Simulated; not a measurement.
Space group Pm-3m (No. 221). a = 3.248 Å, b = 3.248 Å, c = 3.248 Å, α = 90.00°, β = 90.00°, γ = 90.00°
```
atom site symmetry x y z
  Hf    1a m-3m  0.0000  0.0000  0.0000
  Ru    1b m-3m  0.5000  0.5000  0.5000
```

Equation of state of this HfRu structure (not necessarily the ground state), with shape and atoms relaxed at each volume where symmetry leaves them free. It has no gap at any of these volumes. Method: DFT PBE, scalar-relativistic, plane waves, PAW.

Plane waves to 420 eV, a k mesh through Γ of 14×14×14 on the computed 2-atom cell and Gaussian smearing (0.10 eV); no spin polarisation.

```
V (Å³/atom) E − E(largest V) (meV/atom) P (GPa)
     15.079                        97.80    32.56
     15.593                        10.23    22.35
     16.107                       -47.14    13.69
     16.621                       -78.89     6.31
     17.135                       -88.79    -0.02
     17.649                       -79.89    -5.45
     18.163                       -54.75   -10.12
     18.849                         0.00   -15.29
```

Question: Fit a third-order Birch–Murnaghan equation to E(V).

Answer: V0 = 17.13 Å³/atom, B0 = 195 GPa, B0' = 4.1.

Spin-orbit coupling is left out, which matters for the bands of heavy elements.

Wall-clock times with 2 atoms in the input, where recorded: PBE single point (6 runs), 5.3 to 5.7 s each; PBE cell relaxation, 33 s. They ran on one thread of Arm Neoverse V1. The times give a sense of scale, and aren't a controlled comparison. The hosts were shared with other jobs. The program was a development build.
